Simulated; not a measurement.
The system is Ti2CN.

```xyz
4
Lattice="1.5136 0.8739 4.9555 -1.5136 0.8739 4.9555 0.0000 -1.7478 4.9555" Properties=species:S:1:pos:R:3 pbc="T T T"
Ti    0.0000    0.0000    3.7280
Ti    0.0000    0.0000   11.1385
N     0.0000    0.0000    7.4333
C     0.0000    0.0000    0.0000
```

The cell comes from a database or a generator and needn't be the stable form of this composition.

```yaml
Program: an electronic-structure code
Task: single point
Functional: PBE
Potentials_or_basis: built-in PAW
Cutoff: "420 eV (not typed: the program's choice for these potentials)"
k_mesh: 10 × 10 × 10
Occupations: fermi-dirac, width 0.05 eV
Spin: no spin polarisation
```

On this cell: pressure 1.0 GPa; largest force 0.034 eV/Å; band gap on the k mesh none (metal or under the smearing width).

The same run follows on a disturbed copy (atoms moved at random, drawn with an rms of 0.05 Å):

```xyz
4
Lattice="1.5136 0.8739 4.9555 -1.5136 0.8739 4.9555 0.0000 -1.7478 4.9555" Properties=species:S:1:pos:R:3 pbc="T T T"
Ti   -0.0630    0.0302    3.6883
Ti    0.0139   -0.0318   11.0995
N     0.0434    0.0141    7.4355
C    -0.0252   -0.0156    0.0646
```

Task: What changes?

Result: The energy (extrapolated to zero smearing) moves by +34.0 meV/atom; pressure 2.7 GPa; largest force 1.643 eV/Å; band gap on the k mesh none (metal or under the smearing width).

Forces in eV/Å, atoms in the order of the input:
```
Ti   0.662 -0.220  0.788
Ti  -0.167  0.257  0.907
N   -0.757 -0.186 -0.079
C    0.262  0.150 -1.615
```

Stress tensor (GPa, compression positive):
```
 3.02 -0.50 -0.89
-0.50  2.02  0.97
-0.89  0.97  2.93
```

Time and hardware: of two timed runs behind this (PBE single point; inputs of 4 atoms), the shorter needed 2.3 s of wall time and the longer 15 s, on 2 threads of Intel Xeon at 2.7 GHz. Launch command: `dft run input.yaml --threads 2 --pin off --max-ram 5120MiB --backend cpu --events-out ev --progress --plain --runs-dir out`. The hosts were shared, so the times are rough. The program was a development build.
